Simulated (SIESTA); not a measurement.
Crystal: NbRh2.

```xyz
6
Lattice="4.8404 0.0000 0.0000 0.0000 2.8176 0.0000 -1.4611 0.0000 6.7843" Properties=species:S:1:pos:R:3 pbc="T T T"
Rh    0.0000    0.0000    0.0000
Rh    2.4202    1.4088    0.0000
Rh    2.5643    1.4088    4.5136
Rh    0.8150    1.4088    2.2707
Nb    0.1437    0.0000    4.5693
Nb    3.2355    0.0000    2.2150
```

The cell comes from a database or a generator and needn't be the stable form of this composition.

| Property | Result |
| --- | --- |
| Program | SIESTA 5.4.2 |
| Task | single point |
| Functional | PBEsol |
| Potentials or basis | PseudoDojo 0.4 standard (PBEsol files) |
| Basis | DZP (energy shift 0.003 Ry; two zetas on semicore shells) |
| Grid cutoff | 800 Ry |
| Energy shift | 0.003 Ry |
| k mesh | 6 × 9 × 4 |
| Occupations | fermi-dirac, width 0.05 eV |
| Spin | no spin polarisation |

On this cell: pressure -8.6 GPa; largest force 0.112 eV/Å; band gap on the k mesh none (metal or under the smearing width).

The same run follows on a disturbed copy (atoms moved at random, drawn with an rms of 0.05 Å):

```xyz
6
Lattice="4.8404 0.0000 0.0000 0.0000 2.8176 0.0000 -1.4611 0.0000 6.7843" Properties=species:S:1:pos:R:3 pbc="T T T"
Rh    0.0027   -0.0237    0.0288
Rh    2.4467    1.3946    0.0188
Rh    2.5922    1.4421    4.4650
Rh    0.8231    1.4343    2.2756
Nb    0.2014   -0.0548    4.5769
Nb    3.2244    0.0221    2.1727
```

Question: What changes?

Answer: The energy (extrapolated to zero smearing) moves by +9.0 meV/atom; pressure -7.9 GPa; largest force 0.535 eV/Å; band gap on the k mesh none (metal or under the smearing width).

Forces on the atoms (eV/Å):
```
Rh   0.220  0.121 -0.438
Rh  -0.183  0.024 -0.400
Rh   0.170 -0.232  0.430
Rh  -0.108 -0.200 -0.075
Nb  -0.308  0.275 -0.008
Nb   0.210  0.016  0.492
```

Stress tensor (GPa, compression positive):
```
-8.54 -0.77  0.54
-0.77 -8.19 -0.24
 0.54 -0.24 -6.98
```

Caveats: the basis of atomic orbitals isn't converged, which shifts pressures, moduli and gaps.

Run times: of two timed runs behind this (PBEsol single point; inputs of 6 atoms), the shorter took 5.1 min of wall time and the longer 6.3 min, on one thread of Arm Neoverse V1. Launch command of the longer: `siesta NbRh2.fdf > NbRh2.out 2>&1`. The hosts were shared, so the times are rough.
